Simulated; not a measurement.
**Si2Ni (Fm-3m), an elastic constant from a strain scan**

The calculation used an electronic-structure code, DFT PBEsol, scalar-relativistic, plane waves, PAW. Settings: plane waves to 420 eV, k-mesh 16×16×16 (Γ-centred), Gaussian smearing 0.15 eV. No spin polarisation. A magnetic state may lie lower. Energies are free energies at this smearing, counted from the undisturbed cell; pressure is positive in compression.

The starting cell (relaxed at this level; with this scan's settings it stands at -0.1 GPa):

```yaml
crystal:
  lattice:
    - [0.00000, 2.69570, 2.69570]
    - [2.69570, 0.00000, 2.69570]
    - [2.69570, 2.69570, 0.00000]
  atoms:
    - { symbol: Si, position: [0.25000, 0.25000, 0.25000] }
    - { symbol: Si, position: [0.75000, 0.75000, 0.75000] }
    - { symbol: Ni, position: [0.00000, 0.00000, 0.00000] }
```

The cell is strained by ε times the Voigt pattern (1, -1, 0, 0, 0, 0) (xx, yy, zz, yz, xz, xy; engineering shear) with fractional coordinates fixed. The cell holds 3 atoms in V0 = 39.18 Å³. The stress column is τ = (1/V0) dE/dε, got from the stress tensor σ (compression positive) at each point as −det(1 + εP) σ : P(1 + εP)⁻¹, with P the pattern as a tensor.

| ε | ΔE (meV/atom) | τ (GPa) |
| --- | --- | --- |
| -0.0175 | 1.371 | -1.965 |
| -0.0150 | 1.002 | -1.662 |
| -0.0125 | 0.693 | -1.370 |
| -0.0100 | 0.442 | -1.088 |
| -0.0075 | 0.249 | -0.813 |
| -0.0050 | 0.111 | -0.541 |
| -0.0025 | 0.028 | -0.271 |
| 0.0000 | 0.000 | 0.000 |
| 0.0025 | 0.028 | 0.271 |
| 0.0050 | 0.111 | 0.541 |
| 0.0075 | 0.249 | 0.813 |
| 0.0100 | 0.442 | 1.088 |
| 0.0125 | 0.693 | 1.370 |
| 0.0150 | 1.002 | 1.662 |
| 0.0175 | 1.371 | 1.965 |
| 0.0200 | ? | ? |

Q: Which combination of elastic constants does this scan measure, and how large is it?

A: For small ε, τ = τ0 + Kε with K = pᵀCp, which for this pattern is 2(C11 − C12) in the cubic axes. The parabola through τ at ε = -0.0025, 0 and 0.0025 has slope K = 108 GPa at zero. The energies per cell, E = NΔE, of the wider pair ε = ±0.0175 give K = 2[E(ε₊)/ε₊ − E(ε₋)/ε₋]/[(ε₊ − ε₋)V0] = 110 GPa, in agreement.

Q: Predict the withheld row at ε = 0.0200 from the harmonic law, and compare.

A: ΔE = V0(τ0 ε + Kε²/2)/N = 1.764 meV/atom and τ = 2.16 GPa. The calculation gives 1.803 meV/atom and 2.28 GPa, a miss of 2.2 % of the harmonic energy, so the harmonic law still holds here.

In a metal these slopes depend on the k mesh and the smearing.

Cost: 9 runs of about 3.1 core-minutes in all, on Intel Xeon Platinum 8259CL (Skylake/Cascade Lake) (shared hosts).